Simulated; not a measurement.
**How fast does Li move in SiC?**

All numbers below come from an electronic-structure code, DFT PBE, scalar-relativistic, plane waves, PAW. Run with 420 eV cutoff, 2×2×2 k-mesh, Gaussian smearing of 0.02 eV, no spin polarisation.

Host crystal, relaxed:

```cif
data_structure
_symmetry_space_group_name_H-M 'P 1'
_symmetry_Int_Tables_number 1
_cell_length_a 3.0919
_cell_length_b 3.0919
_cell_length_c 5.0743
_cell_angle_alpha 90.000
_cell_angle_beta 90.000
_cell_angle_gamma 120.000
_cell_volume 42.01
loop_
_atom_site_label
_atom_site_type_symbol
_atom_site_fract_x
_atom_site_fract_y
_atom_site_fract_z
_atom_site_occupancy
Si1 Si 0.33333 0.66667 0.49958 1
Si2 Si 0.66667 0.33333 0.99958 1
C1 C 0.33333 0.66667 0.87542 1
C2 C 0.66667 0.33333 0.37542 1
```

In a supercell of 32 host sites, interstitial Li hops to an equivalent place, moving 2.54 Å. Climbing-image nudged elastic band at fixed cell; the order of the saddle wasn't checked, and the small cell leaves errors of about a tenth of an eV.

| image | path (Å) | E − E(0) (eV) |
| --- | --- | --- |
| 0 | 0.00 | 0.000 |
| 1 | 0.44 | 0.403 |
| 2 | 0.88 | 1.315 |
| 3 | 1.32 | 1.825 |
| 4 | 1.75 | 1.302 |
| 5 | 2.17 | 0.355 |
| 6 | 2.60 | 0.000 |

**Question.** What are the barriers forward and back, and what attempt frequency does the shape suggest?

**Answer.** Forward 1.82 eV, back 1.82 eV, the ends being level. For a sinusoidal profile E_b sin²(πx/l), with the Li atom alone moving, ν = (1/l)√(E_b/2m) = 1.4×10¹³ s⁻¹, within an order of magnitude of the customary 10¹³ s⁻¹; a true prefactor needs the vibrations at the minimum and at the saddle.

**Question.** With ν = 10¹³ s⁻¹, give the forward jump rate along this one path, the wait 1/k for that jump, the diffusivity D ≈ l²k and the distance √(Dt) covered in an hour at 300, 600 and 1000 K, taking the host as solid throughout.

**Answer.** k = ν exp(−E_b/k_BT):
```json
{"T (K)": "300", "k (1/s)": "2.2×10⁻¹⁸", "wait (s)": "4.5×10¹⁷", "D (cm²/s)": "1.4×10⁻³³", "√(Dt) in 1 h (nm)": "2.3×10⁻⁸"}
{"T (K)": "600", "k (1/s)": "4.7×10⁻³", "wait (s)": "212", "D (cm²/s)": "3.0×10⁻¹⁸", "√(Dt) in 1 h (nm)": "1.0"}
{"T (K)": "1000", "k (1/s)": "6366", "wait (s)": "1.6×10⁻⁴", "D (cm²/s)": "4.1×10⁻¹²", "√(Dt) in 1 h (nm)": "1215"}
```

D = l²k holds for six equivalent jumps in three dimensions (z l²k/6) and is a scale otherwise. Long-range transport needs a connected net of such jumps, and traps slow it. D is that of an interstitial already there. An error of 0.1 eV in the barrier changes k by a factor of 48 at 300 K and 3.2 at 1000 K.

Cost: 1 run of about 5.1 core-minutes, on AMD EPYC 7B13 (Zen 3) (shared hosts).